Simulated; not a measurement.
## LaVO3: checking a database structure before trusting its electric field gradients

The cell is a Materials Project structure (computed, not necessarily an observed phase), taken as it stands.

Space group P2_1/c (No. 14); a = 7.7067, b = 5.5714, c = 5.6241 Å, β = 90.16°.

```
site  Wyckoff  site symmetry       x       y       z
  La       4e              1  0.2498  0.9915  0.0356
  V5       2c             -1  0.0000  0.0000  0.5000
  V6       2d             -1  0.5000  0.0000  0.5000
  O9       4e              1  0.7500  0.9314  0.5112
 O13       4e              1  0.4620  0.7839  0.7916
 O15       4e              1  0.0381  0.7087  0.2831
```

One atom of each set is listed.

The numbers come from a DFT calculation (PBE, plane waves and PAW, scalar-relativistic, collinear spin, 420 eV cutoff, Γ-centred 3×4×4 k-points, Fermi–Dirac smearing 0.02 eV). Start moments as typed (μB): 2 on each V, none on the rest.

(1) Do the atoms and the cell lie near the calculated equilibrium?

## Answers

(1) Nearly. The largest force is 0.39 eV/Å, on atom 15 (O: 2 V at 1.99–2.05 Å, 1 La at 2.43 Å; also 3 La at 2.66–3.30 Å), and the pressure is 2.1 GPa. Relaxing the atoms is still advisable, since electric field gradients respond to shifts of a few hundredths of an ångström.

Run time: the run behind this (20 atoms in its input) took 72 s of wall time on 4 threads of Intel Xeon Platinum 8259CL (Skylake/Cascade Lake). The command was `dft run input.yaml --threads 4 --pin off --max-ram 8192MiB --backend cpu --events-out ev --progress --plain --runs-dir out`. The host was shared with other jobs. The program was a development build.
